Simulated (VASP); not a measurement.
# CoH (Fm-3m) in VASP: a series of runs

The runs below take CoH through single point, with LDA.

Program: VASP 6.6.1. These are calculated values, not measurements. Logs are shortened: lines on timing, memory, paths and dates and some standing lists are left out, and cuts for length are marked.

## 1. Starting point

Symmetry: Fm-3m, No. 225, cubic system. The conventional cell has a = 3.686 Å, b = 3.686 Å, c = 3.686 Å, α = 90.00°, β = 90.00°, γ = 90.00°. Around Co (site symmetry m-3m) lie 6 H at 1.84 Å. H (site symmetry m-3m) has 6 Co at 1.84 Å as nearest neighbours.

The cell comes from a database or a generator and needn't be the stable form of this composition.

## 2. Single point, LDA, collinear spin, ferromagnetic start

The input, INCAR:

```
  PREC = Accurate
  ENCUT = 900
  EDIFF = 1E-8
  ISMEAR = 0
  SIGMA = 0.02
  LREAL = False
  LASPH = True
  NELM = 100
  ALGO = Normal
  ISIF = 2
  LWAVE = False
  LCHARG = False
  ISPIN = 2
  MAGMOM = 2 0
  LORBIT = 11
  LMAXMIX = 4
  GGA = CA
  ADDGRID = False
```

The input, KPOINTS:

```
Automatic mesh
0
Gamma
  9 9 9
```

The input, POSCAR:

```
CoH
1.0
    0.0000000000      1.8429617100      1.8429617100
    1.8429617100      0.0000000000      1.8429617100
    1.8429617100      1.8429617100      0.0000000000
Co H
1 1
Direct
    0.0000000000      0.0000000000      0.0000000000
    0.5000000000      0.5000000000      0.5000000000
```

Potentials or basis: VASP PAW LDA potentials, release 64 (Co, H_s).

Launch:

```sh
> cat potpaw_LDA.64/Co/POTCAR potpaw_LDA.64/H_s/POTCAR > POTCAR
> mpirun -np 1 vasp_std > vasp.out
```

OUTCAR:

```text
PREC = Accurate
   ENCUT = 900
   EDIFF = 1E-8
   ISMEAR = 0
   LREAL = False
   LASPH = True
   NELM = 100
   ISIF = 2
   ISPIN = 2
   LORBIT = 11
   GGA = CA

 ion  position               nearest neighbor table
   1  0.000  0.000  0.000-   2 1.84   2 1.84   2 1.84   2 1.84   2 1.84   2 1.84
   2  0.500  0.500  0.500-   1 1.84   1 1.84   1 1.84   1 1.84   1 1.84   1 1.84

  LATTYP: Found a face centered cubic cell.
 ALAT       =     3.6859234200

  Lattice vectors:

 A1 = (   0.0000000000,   1.8429617100,   1.8429617100)
 A2 = (   1.8429617100,   0.0000000000,   1.8429617100)
 A3 = (   1.8429617100,   1.8429617100,   0.0000000000)

Analysis of symmetry for initial positions (statically):
=====================================================================
 Subroutine PRICEL returns:
 Original cell was already a primitive cell.

 Routine SETGRP: Setting up the symmetry group for a
 face centered cubic supercell.

 Subroutine GETGRP returns: Found 48 space group operations
 (whereof 48 operations were pure point group operations)
 out of a pool of 48 trial point group operations.

The static configuration has the point symmetry O_h .

Analysis of symmetry for dynamics (positions and initial velocities):
=====================================================================
 Subroutine PRICEL returns:
 Original cell was already a primitive cell.

 Routine SETGRP: Setting up the symmetry group for a
 face centered cubic supercell.

 Subroutine GETGRP returns: Found 48 space group operations
 (whereof 48 operations were pure point group operations)
 out of a pool of 48 trial point group operations.

The dynamic configuration has the point symmetry O_h .

Analysis of structural, dynamic, and magnetic symmetry:
=====================================================================
 Subroutine PRICEL returns:
 Original cell was already a primitive cell.

 Routine SETGRP: Setting up the symmetry group for a
 face centered cubic supercell.

 Subroutine GETGRP returns: Found 48 space group operations
 (whereof 48 operations were pure point group operations)
 out of a pool of 48 trial point group operations.

The overall configuration has the point symmetry O_h .

 Subroutine INISYM returns: Found 48 space group operations
 (whereof 48 operations are pure point group operations),
 and found     1 'primitive' translations

----------------------------------------------------------------------------------------

                                     Primitive cell

  volume of cell :      12.5193

  direct lattice vectors                    reciprocal lattice vectors
     0.000000000  1.842961710  1.842961710    -0.271302435  0.271302435  0.271302435
     1.842961710  0.000000000  1.842961710     0.271302435 -0.271302435  0.271302435
     1.842961710  1.842961710  0.000000000     0.271302435  0.271302435 -0.271302435

  length of vectors
     2.606341445  2.606341445  2.606341445     0.469909602  0.469909602  0.469909602

  position of ions in fractional coordinates (direct lattice)
     0.000000000  0.000000000  0.000000000
     0.500000000  0.500000000  0.500000000

  ion indices of the primitive-cell ions
   primitive index   ion index
                 1           1
                 2           2

----------------------------------------------------------------------------------------

 KPOINTS: Automatic mesh

Automatic generation of k-mesh.
 Grid dimensions read from file:
 generate k-points for:    9    9    9

 Generating k-lattice:

  Cartesian coordinates                     Fractional coordinates (reciprocal lattice)
    -0.030144715  0.030144715  0.030144715     0.111111111  0.000000000  0.000000000
     0.030144715 -0.030144715  0.030144715     0.000000000  0.111111111  0.000000000
     0.030144715  0.030144715 -0.030144715     0.000000000  0.000000000  0.111111111

  Length of vectors
     0.052212178  0.052212178  0.052212178

  Shift w.r.t. Gamma in fractional coordinates (k-lattice)
     0.000000000  0.000000000  0.000000000

 Subroutine IBZKPT returns following result:
 ===========================================

 Found     35 irreducible k-points:

 Following reciprocal coordinates:
            Coordinates               Weight
  0.000000  0.000000  0.000000      1.000000
  0.111111  0.000000  0.000000      8.000000
  0.222222  0.000000  0.000000      8.000000
  0.333333  0.000000  0.000000      8.000000
  0.444444  0.000000  0.000000      8.000000
  0.111111  0.111111  0.000000      6.000000
[... 16 lines left out ...]
 -0.333333  0.333333  0.000000     12.000000
  0.444444  0.444444  0.000000      6.000000
 [... further k-points ...]
   k-points           NKPTS =     35   k-points in BZ     NKDIM =     35   number of bands    NBANDS=     10
   number of dos      NEDOS =    301   number of ions     NIONS =      2
   total plane-waves  NPLWV =  21952
   dimension x,y,z NGX =    28 NGY =   28 NGZ =   28
   dimension x,y,z NGXF=    56 NGYF=   56 NGZF=   56
   ions per type =               1   1
   NGX,Y,Z   is equivalent  to a cutoff of  17.86, 17.86, 17.86 a.u.
   NGXF,Y,Z  is equivalent  to a cutoff of  35.72, 35.72, 35.72 a.u.
 SYSTEM =  unknown system
   PREC   = accura    normal or accurate (medium, high low for compatibility)
   ISTART =      0    job   : 0-new  1-cont  2-samecut
   ICHARG =      2    charge: 1-file 2-atom 10-const
   ISPIN  =      2    spin polarized calculation?
   LNONCOLLINEAR =      F non collinear calculations
   LSORBIT =      F    spin-orbit coupling
   LASPH  =      T    aspherical Exc in radial PAW
   ENCUT  =  900.0 eV  66.15 Ry    8.13 a.u.   6.38  6.38  6.38*2*pi/ulx,y,z
   NELM   =    100;   NELMIN=  2; NELMDL= -5     # of ELM steps
   EDIFF  = 0.1E-07   stopping-criterion for ELM
   LREAL  =      F    real-space projection
   EDIFFG = 0.1E-06   stopping-criterion for IOM
   NSW    =      0    number of steps for IOM
   IBRION =     -1    ionic relax: 0-MD 1-quasi-New 2-CG
[... 8 lines left out ...]
   EMIN   =  10.00;   EMAX   =-10.00  energy-range for DOS
   EFERMI =   0.00;   METHOD = LEGACY
   ISMEAR =     0;   SIGMA  =   0.02  broadening in eV -4-tet -1-fermi 0-gaus
   EFERMI_NEDOS =   21; number of points for ismear=-14 and -15
   IALGO  =     38    algorithm
   IMIX   =      4    mixing-type and parameters
     AMIX     =   0.40;   BMIX     =  1.00
     AMIX_MAG =   1.60;   BMIX_MAG =  1.00
  volume/ion in A,a.u.               =       6.26        42.24
  Fermi-wavevector in a.u.,A,eV,Ry     =   1.518968  2.870433 31.392214  2.307263
  Thomas-Fermi vector in A             =   2.628017
   LORBIT       =     11    0 simple, 1 ext, 2 COOP (PROOUT), +10 PAW based schemes
   GGA     = CA    functional components
   LHFCALC =     F    Hartree Fock is set to
   AEXX    =    0.0000 exact exchange contribution
   IVDW    =     0    specifies the selected vdW correction
   LEPSILON=     F    determine dielectric tensor
   LRPA    =     F    only Hartree local field effects (RPA)
 spin polarized calculation
 Gauss-broadening in eV      SIGMA  =   0.02
  energy-cutoff  :      900.00
  volume of cell :       12.52
 maximum number of plane-waves:       779
 NGX is ok and might be reduce to    28
   NGX = 13   NGY = 13   NGZ = 13

 number of electron      10.0000000 magnetization       1.0781380

 Free energy of the ion-electron system (eV)
  ---------------------------------------------------
  ext. energy  EPLUGINS =         0.00000000
  ---------------------------------------------------
  free energy    TOTEN  =       -11.79767864 eV

  energy without entropy =      -11.79733608  energy(sigma->0) =      -11.79750736

 E-fermi :   9.9307     XC(G=0): -13.7029

 val. band max:        9.9204091722   @ k =  -0.3333   0.2222   0.0000
 cond. band min:       9.9412191716   @ k =   0.3333   0.0000   0.0000
 fundamental gap:      0.0208099995
 Fermi energy:         9.9306849643

 spin component 1

 k-point     1 :       0.0000    0.0000    0.0000
  band No.  band energies     occupation
      1      -2.4340      1.00000
      2       7.4728      1.00000
      3       7.4728      1.00000
      4       7.4728      1.00000
      5       8.4930      1.00000
      6       8.4930      1.00000
      7      25.0836      0.00000
      8      30.6301      0.00000
      9      31.1283      0.00000
     10      31.1283      0.00000
[... 287 lines left out ...]
 k-point    24 :       0.4444    0.4444    0.0000
  band No.  band energies     occupation
      1       1.8295      1.00000
      2       5.7556      1.00000
      3       9.1853      1.00000
      4       9.3680      1.00000
      5       9.3680      1.00000
      6       9.6999      1.00000
      7      14.8915      0.00000
      8      21.2215      0.00000
      9      21.2215      0.00000
     10      25.0714      0.00000

 [... further k-points ...]

 spin component 2

 k-point     1 :       0.0000    0.0000    0.0000
  band No.  band energies     occupation
      1      -2.3635      1.00000
      2       8.4900      1.00000
      3       8.4900      1.00000
      4       8.4900      1.00000
      5       9.4656      1.00000
      6       9.4656      1.00000
      7      25.0955      0.00000
      8      30.6515      0.00000
      9      31.2247      0.00000
     10      31.2247      0.00000
[... 287 lines left out ...]
 k-point    24 :       0.4444    0.4444    0.0000
  band No.  band energies     occupation
      1       2.0950      1.00000
      2       6.5993      1.00000
      3       9.9712      0.00209
      4      10.2008      0.00000
      5      10.5292      0.00000
      6      10.5292      0.00000
      7      15.5029      0.00000
      8      21.3803      0.00000
      9      21.3803      0.00000
     10      25.3562      0.00000

 [... further k-points ...]

------------------------ aborting loop because EDIFF is reached ----------------------------------------

  FORCE on cell =-STRESS in cart. coord.  units (eV):
  Direction    XX          YY          ZZ          XY          YZ          ZX
  --------------------------------------------------------------------------------------
  -------------------------------------------------------------------------------------
  Total       -1.0965443     -1.0965443     -1.0965443      0.0000000      0.0000000     -0.0000000
  in kB     -140.3323664   -140.3323664   -140.3323664      0.0000000      0.0000000     -0.0000000
  external PRESSURE =    -140.3323664 kB  Pullay stress =       0.0000000 kB

 VOLUME and BASIS-vectors are now :
 -----------------------------------------------------------------------------
  energy-cutoff  :      900.00
  volume of cell :       12.52
      direct lattice vectors                 reciprocal lattice vectors
     0.000000000  1.842961710  1.842961710    -0.271302435  0.271302435  0.271302435
     1.842961710  0.000000000  1.842961710     0.271302435 -0.271302435  0.271302435
     1.842961710  1.842961710  0.000000000     0.271302435  0.271302435 -0.271302435

 POSITION                                       TOTAL-FORCE (eV/Angst)
 -----------------------------------------------------------------------------------
      0.00000      0.00000      0.00000        -0.000000      0.000000      0.000000
      1.84296      1.84296      1.84296         0.000000      0.000000     -0.000000
 -----------------------------------------------------------------------------------
    total drift:                               -0.000000     -0.000000      0.000000

  FREE ENERGIE OF THE ION-ELECTRON SYSTEM (eV)
  ---------------------------------------------------
  free  energy   TOTEN  =       -11.7976786408 eV

  energy  without entropy=      -11.7973360804  energy(sigma->0) =      -11.79750736

 total charge

# of ion       s       p       d       tot
------------------------------------------
    1        0.403   0.540   7.457   8.400
    2        0.678   0.093   0.000   0.771
--------------------------------------------------
tot          1.081   0.633   7.457   9.171

 magnetization (x)

# of ion       s       p       d       tot
------------------------------------------
    1       -0.005  -0.009   1.109   1.096
    2       -0.010  -0.005   0.000  -0.015
--------------------------------------------------
tot         -0.015  -0.014   1.109   1.080
```

It took 19 s on 1 thread of Intel Xeon 6975P-C (Granite Rapids), shared host; peak memory 0.16 GiB.

What came out:

```
Free energy                                           : -11.7977 eV
Pressure                                              : -14.0 GPa
Band gap on the k mesh                                : none (metal or under the smearing width)
Net moment                                            : 1.08 μB per cell
Site moments                                          : Co +1.10; H -0.01 μB
Valence electrons inside the program's atomic spheres : Co 8.40; H 0.77
```

## 3. Single point, LDA, collinear spin, ferromagnetic start

Edit INCAR of step 2 so:

```diff
@@ -1,6 +1,6 @@
   PREC = Accurate
-  ENCUT = 900
-  EDIFF = 1E-8
+  ENCUT = 220
+  EDIFF = 1E-6
   ISMEAR = 0
-  SIGMA = 0.02
+  SIGMA = 0.05
   LREAL = False
```

The input, KPOINTS:

```
Automatic mesh
0
Gamma
  3 3 3
```

POSCAR is that of step 2.

Potentials or basis: VASP PAW LDA potentials, release 64 (Co, H_s).

Launch:

```sh
> cat potpaw_LDA.64/Co/POTCAR potpaw_LDA.64/H_s/POTCAR > POTCAR
> mpirun -np 1 vasp_std > vasp.out
```

Run time: 1.8 s. Hardware: 1 thread of Intel Xeon 6975P-C (Granite Rapids), shared host; peak memory 0.1 GiB.

The run converged, but a check on its numbers failed (symmetry, net force, bounds or a known fault of this set-up), so they aren't taken as properties of the crystal.

Caveat: the k mesh is coarse (spacing up to 0.98 Å⁻¹), so the values aren't converged; the cutoff lies under the usual one of these potentials, so the numbers hold a large basis-set error; the pressure on the cell as given is tens of GPa.

## 4. Single point, LDA, collinear spin, ferromagnetic start

Edit INCAR of step 3 so:

```diff
@@ -1,3 +1,3 @@
   PREC = Accurate
-  ENCUT = 220
+  ENCUT = 280
   EDIFF = 1E-6
```

KPOINTS is that of step 3.

POSCAR is that of step 3.

Launch:

```sh
> cat potpaw_LDA.64/Co/POTCAR potpaw_LDA.64/H_s/POTCAR > POTCAR
> mpirun -np 1 vasp_std > vasp.out
```

It took 1.7 s on 1 thread of Intel Xeon 6975P-C (Granite Rapids), shared host; peak memory 0.11 GiB.

The run converged, but some of its settings lie outside the range that counts as converged, so its numbers aren't taken as properties of the crystal.

What came out:

```yaml
Free_energy: -11.7312 eV
Band_gap_on_the_k_mesh: none (metal or under the smearing width)
Net_moment: 1.11 μB per cell
Site_moments: Co +1.14; H -0.02 μB
Valence_electrons_inside_the_program's_atomic_spheres: Co 8.39; H 0.77
```

Caveat: the k mesh is coarse (spacing up to 0.98 Å⁻¹), so the values aren't converged; the cutoff is under 1.25 times the usual one of these potentials, so pressure, stress and relaxed cells hold a basis-set (Pulay) error.

(Part 1 of 2 ends here.)
